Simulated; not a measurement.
Crystal: MnPt.

```
Pt Mn
1.0
     2.83000    0.00000    0.00000
     0.00000    2.83000    0.00000
     0.00000    0.00000    3.66000
Pt Mn
1 1
Direct
  0.50000 0.50000 0.50000
  0.00000 0.00000 0.00000
```

Base run:

| Item | Value |
| --- | --- |
| Program | unnamed code |
| Functional | RPBE |
| Potentials or basis | built-in PAW |
| Cutoff | 420 eV (not typed: the program's choice for these potentials) |
| k mesh | 9 × 9 × 7 |
| Occupations | fermi-dirac, width 0.05 eV |
| Spin | collinear spin, ferromagnetic start |
| Starting moments | [0.0, 4.0] μB |

Its results: band gap on the k mesh none (metal or under the smearing width); pressure 9.5 GPa; net moment 4.21 μB per cell; site moments Pt +0.36; Mn +3.78 μB.

Task: The run is repeated on the same cell with these changes: functional from RPBE to PBEsol. What comes out?

Result: Band gap on the k mesh none (metal or under the smearing width); pressure -4.1 GPa; net moment 4.13 μB per cell; site moments Pt +0.36; Mn +3.70 μB.

PBEsol binds more tightly than RPBE, so the same cell stands under less pressure.

Caveats: spin-orbit coupling is left out, which moves the levels of the heavy elements; the PAW data sets come from PBE, with cores solved anew for the run's functional, which leaves a small shift of forces and pressure.

Wall times with 2 atoms in the input: RPBE band structure, 4.2 s on 2 threads of Intel Xeon Platinum 8488C (Sapphire Rapids); PBEsol band structure, 12 s on one thread of Intel Xeon at 2.3 GHz. This isn't a like-for-like benchmark. The hosts were shared, and the program was a development build.
